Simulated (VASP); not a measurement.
The system is ThS.

```
Th S
1.0
     0.00000    2.84100    2.84100
     2.84100    0.00000    2.84100
     2.84100    2.84100    0.00000
Th S
1 1
Direct
  0.00000 0.00000 0.00000
  0.50000 0.50000 0.50000
```

| Quantity | Value |
| --- | --- |
| Program | VASP 6.6.1 |
| Task | relaxation of cell and atoms |
| Functional | LAK |
| Potentials or basis | VASP PAW PBE potentials, release 64 (Th, S) |
| Cutoff | 600 eV |
| k mesh | 8 × 8 × 8 |
| Occupations | gaussian, width 0.05 eV |
| Spin | no spin polarisation |

At the start: pressure 7.1 GPa; volume 22.93 Å³/atom.

Question: Where does the relaxation end?

Answer: Over 4 steps the energy falls by 28.1 meV/atom and the volume is 24.28 Å³/atom (+5.9 %); space group Fm-3m (No. 225, to 0.05 Å).

The path:
| step | energy change (eV) | largest force (eV/Å) | pressure (GPa) | volume (Å³) |
| --- | --- | --- | --- | --- |
| 1 | 0.0000 | 0.0000 | 7.07 | 45.86 |
| 2 | 0.0588 | 0.0000 | -7.80 | 52.91 |
| 3 | -0.0562 | 0.0000 | -0.14 | 48.61 |
| 4 | -0.0563 | 0.0000 | 0.01 | 48.55 |

Final structure:
```xyz
2
Lattice="0.0000 2.8955 2.8955 2.8955 0.0000 2.8955 2.8955 2.8955 0.0000" Properties=species:S:1:pos:R:3 pbc="T T T"
Th    0.0000    0.0000    0.0000
S     2.8955    2.8955    2.8955
```

Caveat: the PAW data sets were made with another functional, which shifts forces and pressure a little.

The LAK cell relaxation behind this (2 atoms in its input) took 4.6 min of wall time on one MPI rank of Intel Xeon Platinum 8259CL (Skylake/Cascade Lake). The command was `mpirun -np 1 vasp_std > vasp.out`. The host was shared with other jobs.
